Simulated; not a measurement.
**LuAu: levels along high-symmetry lines**

```
CELL_PARAMETERS angstrom
3.49665 0.00000 0.00000
0.00000 3.49665 0.00000
0.00000 0.00000 3.49665
ATOMIC_POSITIONS crystal
Lu 0.50000 0.50000 0.50000
Au 0.00000 0.00000 0.00000
```

Atom numbers follow the list: Lu1, Au2.

Structure from Materials Project entry mp-11249 (possibly hypothetical), not relaxed further.

Spin–orbit coupling is left out, though it moves levels of the heavy atoms by tenths of an eV or more.

These are results of DFT, PBE, all-electron LAPW, scalar-relativistic, not measurements.

The runs use a Γ-centred 12×12×12 k mesh, Fermi–Dirac smearing of 0.05 eV, basis error target 0.5 meV/atom, no spin polarisation.

Points in fractions of the reciprocal vectors of this cell: Γ (0, 0, 0), X (0, 0.5, 0), M (0.5, 0.5, 0), R (0.5, 0.5, 0.5). The path joins them by straight lines in the order Γ–X–M–Γ–R–X–R–M; legs that retrace an earlier one aren't tabulated. Energies are in eV from the Fermi level.

(1) Metal or insulator at this level of theory?

(2) Tabulate bands 37 to 42, counted from the lowest band of the run, along the path.

Answers

(1) No gap opens: metallic or semimetallic.

(2) 
```csv
k (1/Å),point,band 37,band 38,band 39,band 40,band 41,band 42
0.00,Γ,-4.56,-4.56,1.24,1.24,5.23,5.23
0.22,,-4.57,-4.50,1.10,1.15,3.94,3.94
0.45,,-4.59,-4.38,0.19,0.74,2.74,2.74
0.67,,-4.61,-4.27,-1.65,0.37,1.97,1.97
0.90,X,-4.22,-4.19,-2.99,0.21,1.70,1.70
1.12,,-4.37,-3.50,-3.03,0.51,1.61,2.05
1.35,,-4.68,-3.08,-2.33,1.22,1.22,2.92
1.57,,-4.07,-2.97,-0.96,0.45,1.70,3.91
1.80,M,-3.81,-2.72,-0.10,-0.10,1.55,4.40
2.11,,-4.21,-3.54,-0.60,0.26,1.79,3.58
2.43,,-4.58,-4.46,0.00,0.80,1.53,2.81
2.75,,-4.59,-4.44,1.02,1.13,2.76,3.50
3.07,Γ,-4.56,-4.56,1.24,1.24,5.23,5.23
3.46,,-4.65,-4.42,1.08,1.08,2.17,3.78
3.85,,-4.83,-4.76,0.68,0.68,1.64,2.83
4.23,,-4.25,-3.41,-0.79,-0.79,2.76,4.27
4.62,R,-3.77,-1.72,-1.72,-1.72,0.44,6.36
4.94,,-4.08,-2.70,-1.46,-0.94,2.52,4.33
5.26,,-4.79,-3.07,-1.79,0.37,2.32,3.90
5.58,,-4.49,-3.12,-3.05,0.81,1.36,2.51
5.89,X,-4.22,-4.19,-2.99,0.21,1.70,1.70
7.16,R,-3.77,-1.72,-1.72,-1.72,0.44,6.36
7.39,,-3.78,-2.17,-1.52,-1.52,1.71,4.50
7.61,,-3.79,-2.51,-1.01,-1.01,2.85,4.02
7.84,,-3.80,-2.67,-0.40,-0.40,1.87,4.78
8.06,M,-3.81,-2.72,-0.10,-0.10,1.55,4.40
```

Timing: the run behind this (2 atoms in its input) needed 70 s (wall time) on one thread (processor not recorded). The program was a development build.
